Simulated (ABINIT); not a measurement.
Runs of ABINIT 10.8.3 (patched build) on SnAs. The structure is cubic, space group Fm-3m (No. 225). The conventional cell has a = 5.681 Å, b = 5.681 Å, c = 5.681 Å, α = 90.00°, β = 90.00°, γ = 90.00°. Around Sn (site symmetry m-3m) lie 6 As at 2.84 Å. Around As (site symmetry m-3m) lie 6 Sn at 2.84 Å. 

| task | level | potentials or basis | spin | cutoff (eV) | fine-grid cutoff | gap on the mesh (eV) | pressure (GPa) |
| --- | --- | --- | --- | --- | --- | --- | --- |
| band structure | LDA | JTH PAW LDA v2.0 sp | SOC, no magnetisation | 408 | 816.342 eV | none | -0.2 |
| band structure | BLYP | JTH PAW PBE v2.0 | off | 599 | 1197.3 eV | none | (b) |
| band structure | WC | JTH PAW PBE v2.0 | off | 599 | 1197.3 eV | none | (a) |
| band structure | PBE | JTH PAW PBE v2.0 | off | 599 | 1197.3 eV | none | 4.9 |
| band structure | SOGGA | JTH PAW PBE v2.0 | off | 599 | 1197.3 eV | none | 0.1 |

Alike in all rows: cell as given; k mesh 8 × 8 × 8; smearing fermi-dirac 0.05 eV.

**Question.** Fill in the values left out.

**Answer.** (a) 1.8; (b) 10.2.

Caveats: spin-orbit coupling is left out, which moves the levels of the heavy elements (some runs); the PAW data sets were made with another functional, which shifts forces and pressure a little (some runs); this set keeps more shells in the core, which shifts pressures and gaps (some runs).

A k mesh can miss the band edges, and rows without SOC leave out spin-orbit coupling on As, Sn.

A gap of «none» marks a metal or a gap under the smearing width.

The runs don't all hold the same shells in valence.

Wall time of the runs with 2 atoms in the input: WC band structure, 96 s; BLYP band structure, 1.8 min; SOGGA band structure, 2 min; LDA band structure with spin-orbit coupling, 2 min; PBE band structure, 2.3 min. They ran on one thread of Arm Neoverse V2. Launch command: `abinit run.abi > log 2>&1`. This isn't a like-for-like benchmark. The hosts were shared with other jobs, which can slow a run.
